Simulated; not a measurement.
**YS: the relaxed cell by functional**

The starting cell is an entry of the Crystallography Open Database (1970):

```xyz
2
Lattice="0.0000 2.7437 2.7437 2.7437 0.0000 2.7437 2.7437 2.7437 0.0000" Properties=species:S:1:pos:R:3 pbc="T T T"
Y     2.7437    2.7437    2.7437
S     0.0000    0.0000    0.0000
```

Atoms and cell were relaxed at zero pressure with plane-wave PAW DFT (one set of PAW datasets, made under PBE, for all functionals; 420 eV, r2SCAN 500 eV; 10×10×10 Γ-centred mesh, fermi-dirac occupations of width 0.100 eV; no spin polarisation, no spin-orbit coupling, no dispersion correction), keeping the symmetry (Fm-3m, No. 225).

**Question.** How do the functionals compare with each other and with the entry?

**Answer.** The relaxed conventional cells:

```csv
functional,a (Å),volume (Å³/atom)
LDA,5.418,19.88
PBEsol,5.461,20.36
PBE,5.531,21.15
r2SCAN,5.528,21.11
the entry,5.487,20.65
```

LDA gives the smallest volume and PBE the largest, 6.4 % more, the usual order, since LDA overbinds and PBE's gradient terms loosen the lattice. Against the entry's volume: LDA -3.7 %, PBEsol -1.4 %, PBE +2.4 %, r2SCAN +2.2 %; PBEsol comes nearest.

Caveats: each relaxation keeps the start's symmetry, so a distorted cell may lie lower; computed cells are at 0 K with fixed nuclei, while the entry holds thermal expansion, often some tenths of a per cent in volume and more in soft crystals.

Timing: 5 timed runs behind this (inputs of 2 atoms) took 1.9 to 6.5 s of wall time each (median 2.2 s), on 2 threads of AMD EPYC 9R45 (Zen 5). Launch command: `dft run input.yaml --threads 2 --pin off --max-ram 5632MiB --backend cpu --events-out ev --progress --plain --runs-dir out`. The hosts were shared, so the times are rough. The program was a development build.
